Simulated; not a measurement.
# NaInSe₂: do energies and stresses tell the same story?

All numbers below come from DFT r2SCAN, scalar-relativistic, plane waves, PAW.

Plane waves to 500 eV, a k mesh through Γ of 9×9×9 on the computed 4-atom cell and Gaussian smearing (0.02 eV); no spin polarisation.

Relaxed cell: R-3m, a = 3.996 Å, b = 3.996 Å, c = 20.892 Å, α = 90.00°, β = 90.00°, γ = 120.00°, 4 atoms in the primitive cell. Whether it is the stable form of this composition wasn't checked.

Energies at zero smearing and pressures from the stress tensor, at volumes with shape and atoms relaxed:
```tsv
V (Å³/atom)	E − E(first) (meV/atom)	P (GPa)
22.632	0.00	3.04
23.354	-9.91	1.39
24.076	-12.96	0.00
24.799	-10.22	-1.21
25.521	-2.65	-2.17
```

Question: Check P = −dE/dV between neighbouring volumes, and get the bulk modulus from the pressures alone.

Answer: With 1 eV/Å³ = 160.2 GPa:
```csv
middle V (Å³/atom),−ΔE/ΔV (GPa),mean P (GPa)
22.993,2.198,2.217
23.715,0.676,0.695
24.438,-0.607,-0.604
25.160,-1.678,-1.691
```

The two differ by 0.02 GPa at most. The mean of two end pressures misses the average over a step by about ΔV² P″/12, up to 0.03 GPa here; with that taken off 0.04 GPa remains, from the finite cutoff, the mesh or the relaxation's tolerance. Around V = 24.076 Å³/atom, the two neighbours give B = −V ΔP/ΔV = 24.076 × 2.60 / 1.445 = 43.3 GPa, against B0 = 42.6 GPa from the Birch–Murnaghan fit of the energies.

Wall times with 4 atoms in the input, where recorded: r2SCAN fixed-volume relaxation (4 runs), 56 to 69 s each; r2SCAN single point, 74 s; r2SCAN cell relaxation, 1.7 min. They ran on one thread (processor not recorded). Launch command: `dft run input.yaml --threads 1 --pin off --max-ram 2560MiB --backend cpu --events-out ev --progress --plain --runs-dir out`. The times give a sense of scale, and aren't a controlled comparison. The program was a development build.
